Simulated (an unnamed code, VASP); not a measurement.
## Cs in VASP and in the unnamed code

```
CELL_PARAMETERS angstrom
-3.03350 3.03350 3.03350
3.03350 -3.03350 3.03350
3.03350 3.03350 -3.03350
ATOMIC_POSITIONS crystal
Cs 0.00000 0.00000 0.00000
```

Alike in both runs: task relaxation of cell and atoms; functional PBEsol; k mesh 10 × 10 × 10; occupations gaussian, width 0.1 eV; no spin polarisation.

```csv
,VASP,unnamed code
version,VASP 6.6.1,unnamed code
potentials or method,"VASP PAW PBE potentials, release 64 (Cs_sv)","scalar-relativistic, plane waves, PAW"
plane-wave cutoff (eV),600,420
valence electrons in the cell,9,9
```

|  | VASP | unnamed code | unnamed code less VASP |
| --- | --- | --- | --- |
| gap on the k mesh at the Fermi level, each at its own relaxed structure (eV) | none | none | - |
| relaxed volume (Å³/atom) | 108.43 | 108.56 | +0.130 |
| relaxed cell length with the largest relative difference (Å) | 5.203 | 5.205 | +0.0021 |

A gap of «none» marks a metal or a gap that the smearing closes.

Caveats: the PAW data sets were made with another functional, which shifts forces and pressure a little (VASP). Spin-orbit coupling is left out, which matters for the levels of Cs.

Run times:

|  | VASP | unnamed code |
| --- | --- | --- |
| wall time | not given | 12 s |
| run on | 1 core | 1 thread |
| processor | Intel Xeon Platinum 8488C (Sapphire Rapids) | Arm Neoverse V1 |
| launch command | `mpirun -np 1 vasp_std > vasp.out` | `dft run input.yaml --threads 1 --pin off --max-ram 2560MiB --backend cpu --events-out ev --progress --plain --runs-dir out` |

Each run was timed once on a host shared with other jobs, which can slow it. The unnamed code's time covers its whole relaxation, of 4 steps. The unnamed code was a development build. These times show the scale of the cost.
